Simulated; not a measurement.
The cell is ZnGa2Se4 (I-4) from a database structure; cell and atoms were relaxed with r2SCAN. The symmetry is I-4 (No. 82, tetragonal); a = 5.567 Å, c = 10.936 Å in the conventional setting, 24.21 Å³ an atom. Zn has 4 Se at 2.47 Å; Ga has 4 Se at 2.42 Å; Se has 2 Ga at 2.42 Å and 1 Zn at 2.47 Å.

```
Zn Ga Se
1.0
    -2.78333    2.78333    5.46814
     2.78333   -2.78333    5.46814
     2.78333    2.78333   -5.46814
Zn Ga Se
1 2 4
Direct
  0.50000 0.50000 0.00000
  0.25000 0.75000 0.50000
  0.00000 0.00000 0.00000
  0.63156 0.12479 0.02082
  0.87521 0.89603 0.50677
  0.10397 0.61074 0.97918
  0.38926 0.36844 0.49323
```

3 runs of a plane-wave code on this cell differ in the functional (and in the settings that go with it). Levels are in eV from each run's valence top; v1 is the last filled band, c1 the first empty one.

Run A, mean stress +2.3 GPa (compression positive):

| point | v5 | v3 | v1 | c1 | c2 | c3 |
| --- | --- | --- | --- | --- | --- | --- |
| Γ | -1.90 | -0.04 | 0.00 | 1.54 | 2.87 | 2.93 |
| X | -1.28 | -0.56 | -0.34 | 2.02 | 2.43 | 3.76 |
| P | -1.54 | -1.02 | -0.47 | 2.63 | 2.71 | 3.26 |
| N | -1.88 | -1.25 | -0.51 | 3.31 | 3.64 | 4.31 |
| M | -1.78 | -1.46 | -0.84 | 2.46 | 2.53 | 2.86 |
| S | -1.88 | -1.47 | -0.48 | 2.86 | 3.53 | 3.62 |

Run B, mean stress 0.0 GPa (compression positive):

| point | v5 | v3 | v1 | c1 | c2 | c3 |
| --- | --- | --- | --- | --- | --- | --- |
| Γ | -1.94 | -0.04 | 0.00 | 2.04 | 3.22 | 3.32 |
| X | -1.32 | -0.57 | -0.33 | 2.46 | 2.85 | 4.25 |
| P | -1.55 | -1.03 | -0.47 | 3.05 | 3.10 | 3.77 |
| N | -1.92 | -1.26 | -0.51 | 3.71 | 4.05 | 4.74 |
| M | -1.82 | -1.50 | -0.85 | 2.82 | 2.89 | 3.22 |
| S | -1.92 | -1.49 | -0.48 | 3.25 | 3.96 | 4.03 |

Run C, mean stress +0.4 GPa (compression positive):

| point | v5 | v3 | v1 | c1 | c2 | c3 |
| --- | --- | --- | --- | --- | --- | --- |
| Γ | -2.10 | -0.04 | 0.00 | 3.15 | 4.33 | 4.57 |
| X | -1.36 | -0.64 | -0.40 | 3.65 | 4.06 | 5.53 |
| P | -1.65 | -1.12 | -0.54 | 4.28 | 4.35 | 5.00 |
| N | -2.06 | -1.39 | -0.59 | 5.05 | 5.37 | 5.95 |
| M | -1.95 | -1.59 | -0.95 | 4.05 | 4.14 | 4.33 |
| S | -2.06 | -1.64 | -0.55 | 4.50 | 5.20 | 5.32 |

**Question.** Match the runs to PBE, r2SCAN, PBE0.

**Answer.** A is PBE, B is r2SCAN, C is PBE0. In order of the gap: PBE 1.54, r2SCAN 2.04, PBE0 3.15 eV. The stress vanishes for r2SCAN, which relaxed the cell.

Calculated for a static, non-magnetic cell.

Spin-orbit coupling is left out.

The program warns that its thresholds are loose for a hybrid's stress.

The meshes of the hybrids are coarse, so their gaps aren't converged to the digits shown.

Wall time of the runs with 7 atoms in the input: PBE band structure, 22 s; r2SCAN single point, 27 s; PBE relaxation, 43 s; r2SCAN relaxation, 1.7 min; PBE0 single point, 4 min. They ran on 4 threads of Arm Neoverse V1. Launch command: `dft run input.yaml --threads 4 --pin off --max-ram 5529MiB --backend cpu --events-out ev --progress --plain --runs-dir out`. Each time covers all that its run computed. The hosts were shared with other jobs. The program was a development build.
